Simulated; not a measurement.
**How much do the gradients of MgRh2O4 depend on the method?**

Cell: a computed structure from the Materials Project (it need not be an observed phase).

```cif
data_MgRh2O4
_symmetry_space_group_name_H-M 'Fd-3m:1'
_symmetry_Int_Tables_number 227
_cell_length_a 8.5558
_cell_length_b 8.5558
_cell_length_c 8.5558
_cell_angle_alpha 90.000
_cell_angle_beta 90.000
_cell_angle_gamma 90.000
loop_
_atom_site_label
_atom_site_type_symbol
_atom_site_symmetry_multiplicity
_atom_site_Wyckoff_symbol
_atom_site_fract_x
_atom_site_fract_y
_atom_site_fract_z
Mg Mg 8 a 0.7500 0.7500 0.2500
Rh Rh 16 d 0.3750 0.3750 0.6250
O O 32 e 0.6150 0.8850 0.1150
```

One atom of each set is listed; the run and its k-mesh use a cell of 14 atoms with edges of 6.05, 6.05, 6.05 Å.

First run. All values are calculated (DFT, PBE, plane waves and PAW, scalar-relativistic, 420 eV cutoff, Γ-centred 4×4×4 k-points, Fermi–Dirac smearing 0.02 eV), not measured.

```
site  V_zz (10²¹ V/m²)     η
  Rh             -2.91  0.00
   O             -1.91  0.00
```

Second run. The same atoms and settings, except that the functional is r2SCAN and the cutoff is 500 eV.

Question: Given the first result, estimate the second.

Answer: 

| site | V_zz | η | change of V_zz |
| --- | --- | --- | --- |
| Rh | -2.57 | 0.00 | +0.34 |
| O | -2.06 | 0.00 | -0.15 |

The largest change of V_zz is on Rh, from -2.91 to -2.57. In per cent, |V_zz| changes by -12 on Rh, +7 on O (all sites that start above 0.5). Sites without a gradient aren't listed.

With these PAW files V_zz is typically within 2 to 3 % of all-electron values, but misses above 10 % occur on Rh.
For the first run: Without spin–orbit coupling (the program notes it for Rh) the gradients can shift by some per cent, and by up to a factor of two, as the program warns.
For the second run: Without spin–orbit coupling (the program notes it for Rh) the gradients can shift by some per cent, and by up to a factor of two, as the program warns.

Of two timed runs behind this (inputs of 14 atoms), the shorter needed 5.5 s of wall time and the longer 10 s, on one thread of Intel Xeon Platinum 8488C (Sapphire Rapids). Launch command: `dft run input.yaml --threads 1 --pin off --max-ram 2560MiB --backend cpu --events-out ev --progress --plain --runs-dir out`. The hosts were shared with other jobs. The program was a development build.
